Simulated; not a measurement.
## Sensitivity of the gradients in GeSe2O6 to the input

Cell: a computed structure from the Materials Project (it need not be an observed phase).

```
Ge Se O
1.0
     7.79815    0.00000    0.00000
     0.00000    7.79815    0.00000
     0.00000    0.00000    7.79815
Ge Se O
4 8 24
Cartesian
  3.8991 3.8991 3.8991
  3.8991 0.0000 0.0000
  0.0000 3.8991 0.0000
  0.0000 0.0000 3.8991
  6.4732 5.2240 2.5741
  1.3250 1.3250 1.3250
  5.2240 2.5741 6.4732
  2.5741 6.4732 5.2240
  1.3250 2.5741 5.2240
  6.4732 6.4732 6.4732
  2.5741 5.2240 1.3250
  5.2240 1.3250 2.5741
  5.7617 4.1211 3.6845
  2.0364 0.2220 0.2145
  5.9355 3.6770 7.5836
  1.8626 7.5761 4.1136
  3.6845 5.7617 4.1211
  0.2145 2.0364 0.2220
  7.5836 5.9355 3.6770
  4.1136 1.8626 7.5761
  4.1211 3.6845 5.7617
  0.2220 0.2145 2.0364
  3.6770 7.5836 5.9355
  7.5761 4.1136 1.8626
  2.0364 3.6770 4.1136
  5.7617 7.5761 7.5836
  1.8626 4.1211 0.2145
  5.9355 0.2220 3.6845
  4.1136 2.0364 3.6770
  7.5836 5.7617 7.5761
  0.2145 1.8626 4.1211
  3.6845 5.9355 0.2220
  3.6770 4.1136 2.0364
  7.5761 7.5836 5.7617
  4.1211 0.2145 1.8626
  0.2220 3.6845 5.9355
```

Atoms are numbered from 1 in the order listed; like atoms form one site, named after its first atom.

Reference run. Method: Kohn–Sham DFT, PBE, plane waves and PAW, scalar-relativistic, 420 eV cutoff, Γ-centred 3×3×3 k-points, Fermi–Dirac smearing 0.02 eV.

Q: The input is changed as follows: `scf.occupations.width`: 0.02 → not typed; `scf.occupations.method`: fermi_dirac → tetrahedron. What happens to V_zz (10²¹ V/m²) and η?

A: 

```tsv
site	atom	V_zz reference	η reference	V_zz changed	η changed
Ge	1	0.43	0.00	0.43	0.00
Se	5	-32.0	0.00	-32.0	0.00
O	13	14.33	0.49	14.33	0.49
```

All printed values agree. The gap of 3.3 eV is far wider than the smearing, so the levels stay full or empty whatever the smearing's form; with a small gap this would fail. SCF iterations: 8 and 8. New warnings: band table not solved further, tetrahedron derivatives may miss energy slope.

On the reference run: At this cell the PBE pressure is 6 GPa, so with PBE the cell would grow if it were relaxed. The entry's cell may itself be off. The largest force is 0.6 eV/Å, so the atoms aren't at the calculated equilibrium and relaxing them would move these values.

Run times: of two timed runs behind this (inputs of 36 atoms), the shorter took 42 s of wall time and the longer 52 s, on one thread of Arm Neoverse V1. Launch command: `dft run input.yaml --threads 1 --pin off --max-ram 2560MiB --backend cpu --events-out ev --progress --plain --runs-dir out`. The hosts were shared, and the program was a development build.
